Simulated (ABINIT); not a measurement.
The system is Li2O.

```
O Li
1.0
     0.00000    2.32685    2.32685
     2.32685    0.00000    2.32685
     2.32685    2.32685    0.00000
O Li
1 2
Direct
  0.00000 0.00000 0.00000
  0.25000 0.25000 0.25000
  0.75000 0.75000 0.75000
```

The cell comes from a database or a generator and needn't be the stable form of this composition.

Base run:

* Program: ABINIT 10.8.3 (patched build)
* Functional: PBE
* Potentials or basis: PseudoDojo NC SR PBE v0.4.1 standard
* Cutoff: 1143 eV
* k mesh: 10 × 10 × 10
* Occupations: fermi-dirac, width 0.05 eV
* Spin: no spin polarisation

Its results: band gap on the k mesh 4.96 eV, indirect (least direct gap 5.12 eV); pressure -1.6 GPa.

After a change of settings the same cell gave: band gap on the k mesh 4.80 eV, indirect (least direct gap 5.01 eV); pressure -3.9 GPa. Which change was it?
A. functional from PBE to LDA; potentials or basis from PseudoDojo NC SR PBE v0.4.1 standard to JTH PAW LDA v2.0; cutoff from 1143 eV to 626 eV
B. functional from PBE to LDA; potentials or basis from PseudoDojo NC SR PBE v0.4.1 standard to PseudoDojo NC SR LDA v0.4.1 standard
C. functional from PBE to PBEsol; potentials or basis from PseudoDojo NC SR PBE v0.4.1 standard to PseudoDojo NC SR PBEsol v0.4 stringent; cutoff from 1143 eV to 1306 eV
D. potentials or basis from PseudoDojo NC SR PBE v0.4.1 standard to PseudoDojo NC SR PBE v0.5 standard

C.

Timing: 7 timed runs behind this (inputs of 3 atoms) took 32 to 90 s of wall time each (median 68 s), on one thread of Arm Neoverse V1. Of these: LDA band structure (2 runs), 32 to 73 s each; PBEsol band structure, 72 s; PBE band structure (2 runs), 68 to 90 s each. Launch command: `abinit run.abi > log 2>&1`. The times give a sense of scale, and aren't a controlled comparison. The hosts were shared, so the times are rough.
